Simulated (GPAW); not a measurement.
Crystal: BiClO.

```
Bi Cl O
1.0
     3.88551    0.00000    0.00000
     0.00000    3.88551    0.00000
     0.00000    0.00000    7.34890
Bi Cl O
2 2 2
Direct
  0.00000 0.50000 0.67096
  0.50000 0.00000 0.32904
  0.50000 0.00000 0.85280
  0.00000 0.50000 0.14720
  0.50000 0.50000 0.50000
  0.00000 0.00000 0.50000
```

Base run:

```yaml
Program: GPAW 26.7.0
Functional: PBEsol
Potentials_or_basis: PAW data sets generated in the run's folder for this functional
Cutoff: 800 eV
Basis: pw
k_mesh: 7 × 7 × 4
Occupations: fermi-dirac, width 0.05 eV
Spin: no spin polarisation
```

Its results: band gap on the k mesh 2.48 eV, indirect (least direct gap 2.89 eV); pressure -0.5 GPa; largest force 0.090 eV/Å.

Task: The run is repeated on the same cell with these changes: k mesh from 7 × 7 × 4 to 5 × 5 × 3. What comes out?

Result: Band gap on the k mesh 2.60 eV, indirect (least direct gap 3.05 eV); pressure -0.5 GPa; largest force 0.090 eV/Å.

Caveats: spin-orbit coupling is left out, which as a rule narrows the gap of such compounds by several tenths of an eV; an odd mesh through Γ misses points on the zone boundary, where band edges often lie (some runs); the mesh misses the band edges, which the band path finds closer together (some runs).

Not every run made on this cell is shown here.

Wall time of the runs with 6 atoms in the input: PBEsol single point, 2.8 min; PBEsol band structure, 7.4 min. They ran on one thread of Arm Neoverse V2. The times give a sense of scale, and aren't a controlled comparison. The hosts were shared with other jobs.
